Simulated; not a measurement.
**TaRu: restoring forces**

TaRu is deformed so: atom 2 (Ru) moved by (0.029, 0.029, 0.029) Å. What stress and forces result, by LAPW, PAW and all-electron datasets made for the crystal?

Program: an electronic-structure code. Level of theory: DFT PBE, scalar-relativistic. These are calculated values, not measurements.

### Step 1. The system as given

It takes space group Pm-3m (No. 221, cubic). The conventional cell has a = 3.187 Å, b = 3.187 Å, c = 3.187 Å, α = 90.00°, β = 90.00°, γ = 90.00°. Ta (site symmetry m-3m) has 8 Ru at 2.76 Å as nearest neighbours. Ru (site symmetry m-3m) is surrounded by 8 Ta at 2.76 Å.

As a file:

```
CELL_PARAMETERS angstrom
3.18700 0.00000 0.00000
0.00000 3.18700 0.00000
0.00000 0.00000 3.18700
ATOMIC_POSITIONS crystal
Ta 0.50000 0.50000 0.50000
Ru 0.00000 0.00000 0.00000
```

Atoms are numbered in the order of the input: Ta1, Ru2.

### Step 2. After the deformation

Space group Pm-3m before, R3m after.

### Step 3. LAPW, all electrons

Contents of input.yaml:

```yaml
crystal:
  lattice:
    - [3.187, 0.0, 0.0]
    - [0.0, 3.187, 0.0]
    - [0.0, 0.0, 3.187]
  atoms:
    - { symbol: Ta, position: [0.5, 0.5, 0.5] }
    - { symbol: Ru, position: [0.0090580483, 0.0090580483, 0.0090580483] }
kpoints:
  mp_grid: { grid: [13, 13, 13] }
scf:
  occupations: { method: fermi_dirac, width: 0.05 }
hamiltonian:
  xc: pbe
  pseudopotentials: { kind: all_electron, lapw: { basis_error: 0.001 } }
output:
  forces: true
  stress: true
  eigenvalues: true
```

The program printed, cut to the lines that bear on the results:

```text
LAPW: plane waves up to 8.616 Å⁻¹, error target 1.0e-3 eV per atom; small_component_spin mean_spin; Ru in spheres of 1.321 Å, 26 of its electrons in bands, Dirac shells []; Ta in spheres of 1.389 Å, 43 of its electrons in bands, Dirac shells []
[...]
Pseudopotentials: kind: all_electron
Pseudopotential: Ta, LAPW, valence charge 43, Koelling and Harmon's equation, gaussian nucleus
Pseudopotential: Ru, LAPW, valence charge 26, Koelling and Harmon's equation, gaussian nucleus
Functional definition: PBE
[...]
Crystal: 2 atoms, lattice volume = 32.370 Å³
Basis set: ecut = 282.8565805807101 eV, 365 PW (Γ), exchange–correlation at level 2
Bands: 42, of which v1, the nominal top of the filled ones, is band 35 counted from 1 (34 counted from 0)
Symmetry: 6 space group operations
Space group: R3m (ITA 160), of the structure as read, at distance tolerance 3.2e-5 Å
k-points: 231 of 2197 (time reversal used)
[...]
SCF iter   1: F=—  HF=-547865.813647 eV  |F-HF|=—  |Δ(HF+E_count)|=         —  Δρ=6.28e-2  dr2=1.43e0  ethr=2.07e-3  ⟨swp⟩=2.0  Hψ=59248  notcnv=0
[...]
the basis was enlarged: its passes take 274.2 KiB over the memory plan, 1 of 1 planned eigensolver slots
[...]
SCF iter  12: F=-547864.834777 eV  HF=-547864.834777 eV  |F-HF|=6.40e-8  |Δ(HF+E_count)|=   9.87e-8  Δρ=1.25e-5  dr2=8.12e-8  ethr=1.26e-9  ⟨swp⟩=2.0  Hψ=28727  notcnv=0
[...]
SCF converged after 12 iterations
Free energy (F): -547864.834777 eV
[...]
E sigma→0 (E₀):  -547864.820869 eV
Entropy (-TS):   -0.027815 eV (-13.908 meV/atom)
Fermi energy:    25.481305 eV
[...]
--- Forces (eV/Å), atoms counted from 1 ---
  atom   1  Ta     0.12083410     0.12083410     0.12083410
  atom   2  Ru    -0.12083873    -0.12083873    -0.12083873
[...]
--- Stress (GPa, compression-positive) ---
       -2.821135       0.045067       0.045067
        0.045067      -2.821135       0.045067
        0.045067       0.045067      -2.821135
  P = ⅓ Tr σ = -2.8211 GPa (-28.211 kbar)
--- Band table (eV; the first three rows and the last of 231) ---
[...]
```

Run time: 2.9 min. Hardware: 1 thread, shared host.

Read from it: pressure -2.82 GPa; no gap; largest force 0.209 eV/Å.

### Step 4. PAW on the default files

input.yaml: that of step 3 with these lines changed.

```diff
@@ -14,3 +14,3 @@
   xc: pbe
-  pseudopotentials: { kind: all_electron, lapw: { basis_error: 0.001 } }
+  pseudopotentials: { kind: paw }
 output:
@@ -19 +19,2 @@
   eigenvalues: true
+  efg: { contact_densities: true }
```

The program printed, cut to the lines that bear on the results:

```text
Ru, Ta: output.efg is read without spin–orbit coupling, which moves field gradients at and beside such atoms by some per cent and up to a factor of two; PAW files take it under magnetization.noncollinear and magnetization.spin_orbit
[...]
Pseudopotentials: kind: paw
Pseudopotential: Ta, paw, valence charge 13, recommended cutoff 420 eV (normal)
Pseudopotential: Ru, paw, valence charge 16, recommended cutoff 420 eV (normal)
[... 1 set-up line as earlier in the session ...]
[...]
Crystal: 2 atoms, lattice volume = 32.370 Å³
Basis set: ecut = 420 eV, 619 PW (Γ), exchange–correlation on 48×48×48 points (8 copies of the dense FFT grid, shifted against one another)
Bands: 19, of which v1, the nominal top of the filled ones, is band 15 counted from 1 (14 counted from 0)
[... 2 set-up lines as earlier in the session ...]
[...]
  atom   1  Ta     0.12016197     0.12016197     0.12016197
  atom   2  Ru    -0.12025967    -0.12025967    -0.12025967
[...]
--- Stress (GPa, compression-positive) ---
       -2.931259       0.044777       0.044777
        0.044777      -2.931259       0.044777
        0.044777       0.044777      -2.931259
  P = ⅓ Tr σ = -2.9313 GPa (-29.313 kbar)
--- PAW observables at the nuclei: V_zz in 10²¹ V/m², potentials from the cell's mean, atoms counted from 1 ---
  atom   1  Ta V_zz =    +0.066021   η = 0.0000   by run symmetry: allowed
            electrostatic potential = -14500.636135 V   contact ρ = 8154568.391858 e/Å³
  atom   2  Ru V_zz =    +0.078984   η = 0.0000   by run symmetry: allowed
            electrostatic potential = -6804.963411 V   contact ρ = 719492.785554 e/Å³
--- Band table (eV; the first three rows and the last of 231) ---
  k-point 0: bands = ["-52.0597", "-47.5551", "-22.0409", "-22.0380", "-22.0380", "-13.9043", "-13.9043", "-13.9038", "12.3231", "15.2923", "15.2923", "18.7460", "18.7606", "18.7606", "22.0763", "22.0763", "25.0725", "25.0725", "25.0966"]
[...]
```

Run time: 11 s. Hardware: 1 thread, shared host.

Read from it: pressure -2.93 GPa; no gap; largest force 0.208 eV/Å; Vzz Ta1 0.07 (η = 0.00), Ru2 0.08 (η = 0.00) (10²¹ V/m²).

### Step 5. Datasets made for this crystal

input.yaml: that of step 4 with these lines changed.

```diff
@@ -14,3 +14,3 @@
   xc: pbe
-  pseudopotentials: { kind: paw }
+  pseudopotentials: { kind: all_electron, datasets: crystal }
 output:
```

The program printed, cut to the lines that bear on the results:

```text
[...]
band count auto-derived: 21 (N_el = 29.0; filled up to band 15; 19 by the electrons, moments and atoms)
Ru, Ta: output.efg is read without spin–orbit coupling, which moves field gradients at and beside such atoms by some per cent and up to a factor of two; PAW files take it under magnetization.noncollinear and magnetization.spin_orbit
[...]
[... 1 set-up line as earlier in the session ...]
Pseudopotential: Ta, paw, valence charge 27, recommended cutoff 260 eV (normal), Koelling and Harmon's equation, gaussian nucleus
Pseudopotential: Ru, paw, valence charge 16, recommended cutoff 260 eV (normal), Koelling and Harmon's equation, gaussian nucleus
[... 1 set-up line as earlier in the session ...]
[...]
Crystal: 2 atoms, lattice volume = 32.370 Å³
Basis set: ecut = 260 eV, 305 PW (Γ), exchange–correlation on 36×36×36 points (8 copies of the dense FFT grid, shifted against one another)
[...]
--- Stress (GPa, compression-positive) ---
       -2.823108       0.045097       0.045097
        0.045097      -2.823108       0.045097
        0.045097       0.045097      -2.823108
  P = ⅓ Tr σ = -2.8231 GPa (-28.231 kbar)
  It holds what live shells' own plane waves past their cutoff add
--- PAW observables at the nuclei: V_zz in 10²¹ V/m², potentials from the cell's mean, atoms counted from 1 ---
  atom   1  Ta V_zz =    +0.057911   η = 0.0000   by run symmetry: allowed
            electrostatic potential = -14500.603254 V   contact ρ = 8150708.326296 e/Å³
  atom   2  Ru V_zz =    +0.079675   η = 0.0000   by run symmetry: allowed
            electrostatic potential = -6805.122259 V   contact ρ = 719528.014400 e/Å³
--- Band table (eV; the first three rows and the last of 231) ---
  k-point 0: bands = ["-47.6878", "-43.1824", "-17.6683", "-17.6655", "-17.6655", "-9.5350", "-9.5350", "-9.5346", "16.6914", "19.6639", "19.6639", "23.1166", "23.1312", "23.1312", "26.4479", "26.4479", "29.4444", "29.4444", "29.4686"]
[...]
```

Run time: 1.8 min. Hardware: 1 thread, shared host.

In short: pressure -2.82 GPa; no gap; largest force 0.209 eV/Å; Vzz Ta1 0.06 (η = 0.00), Ru2 0.08 (η = 0.00) (10²¹ V/m²).

### Step 6. Side by side

Stress (GPa, compression positive):

| method | xx | yy | zz | yz | xz | xy |
| --- | --- | --- | --- | --- | --- | --- |
| LAPW | -2.82 | -2.82 | -2.82 | 0.05 | 0.05 | 0.05 |
| PAW | -2.93 | -2.93 | -2.93 | 0.04 | 0.04 | 0.04 |
| crystal datasets | -2.82 | -2.82 | -2.82 | 0.05 | 0.05 | 0.05 |

Forces (eV/Å):

| atom | LAPW x | LAPW y | LAPW z | PAW x | PAW y | PAW z | crystal datasets x | crystal datasets y | crystal datasets z |
| --- | --- | --- | --- | --- | --- | --- | --- | --- | --- |
| Ta1 | 0.121 | 0.121 | 0.121 | 0.120 | 0.120 | 0.120 | 0.121 | 0.121 | 0.121 |
| Ru2 | -0.121 | -0.121 | -0.121 | -0.120 | -0.120 | -0.120 | -0.121 | -0.121 | -0.121 |

| method | pressure (GPa) | largest force (eV/Å) | Vzz Ta1 (10²¹ V/m²) | Vzz Ru2 (10²¹ V/m²) | SCF cycles, all passes | time |
| --- | --- | --- | --- | --- | --- | --- |
| LAPW | -2.82 | 0.209 | – | – | 12 | 2.9 min |
| PAW | -2.93 | 0.208 | 0.07 | 0.08 | 6 | 11 s |
| crystal datasets | -2.82 | 0.209 | 0.06 | 0.08 | 10 | 1.8 min |

### Step 7. What came out

| quantity | value |
| --- | --- |
| pressure | LAPW -2.82, PAW -2.93, crystal datasets -2.82 GPa |
| largest shear or deviatoric stress (LAPW) | 0.05 GPa |
| force on Ru2 along the move | -0.209 eV/Å |

What this shows: The force on Ru2 points against the move, a stiffness of 4.19 eV/Å² with all periodic images moving together. No run of the undeformed cell stands beside it, so the pressure holds what the given cell had before the change. PAW: stress within 0.11 GPa of LAPW, forces within 1 meV/Å. Crystal datasets: stress within 0.01 GPa of LAPW, forces within 1 meV/Å. Spin-orbit coupling is left out, though the cell holds Ta; in elements this heavy it can shift bands and gaps by tenths of an eV.
